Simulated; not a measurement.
**Tl$_{3}$AsS$_{3}$: reading a single point**

```
Tl As S
1.0
     5.99717    0.00000    0.00000
    -1.63996    5.76858    0.00000
    -1.63996   -2.17117    5.34439
Tl As S
3 1 3
Direct
  0.99570 0.99570 0.60880
  0.60880 0.99570 0.99570
  0.99570 0.60880 0.99570
  0.44580 0.44580 0.44580
  0.43100 0.43100 0.06700
  0.06700 0.43100 0.43100
  0.43100 0.06700 0.43100
```

The numbers come from plane-wave PAW DFT: PBE, no spin polarisation, 420 eV, 5×5×5 Γ-centred k points, fermi-dirac occupations (width 0.1 eV). Nothing was relaxed.

Q: Which atom feels the largest force, and which way?

A: The largest is on As4: 0.80 eV/Å, components (0.31, 0.41, 0.61). It makes 115° with the line to a nearest neighbour, S5 at 2.23 Å.

Q: What is the character of the valence top and the conduction bottom?

A: Within 0.7 eV of the edges, the states project mainly on S p (69 %) and Tl s (12 %) below the gap and on Tl p (66 %) and S p (17 %) above it.

Q: Is there a gap, and of what kind?

A: The gap is 0.88 eV, indirect (the least direct gap found is 0.97 eV). A semilocal functional usually gives too small a gap.

Q: Is the cell too large or too small?

A: The pressure is 2.8 GPa (compression positive), so with the atoms held at these fractions the cell would first expand.

Caveats: no spin-orbit coupling, which can shift this gap by tenths of an eV; the mesh misses a band edge that the path finds.

Cost: the run behind this (7 atoms in its input) needed 1.9 min on one thread (processor not recorded). The program was a development build.
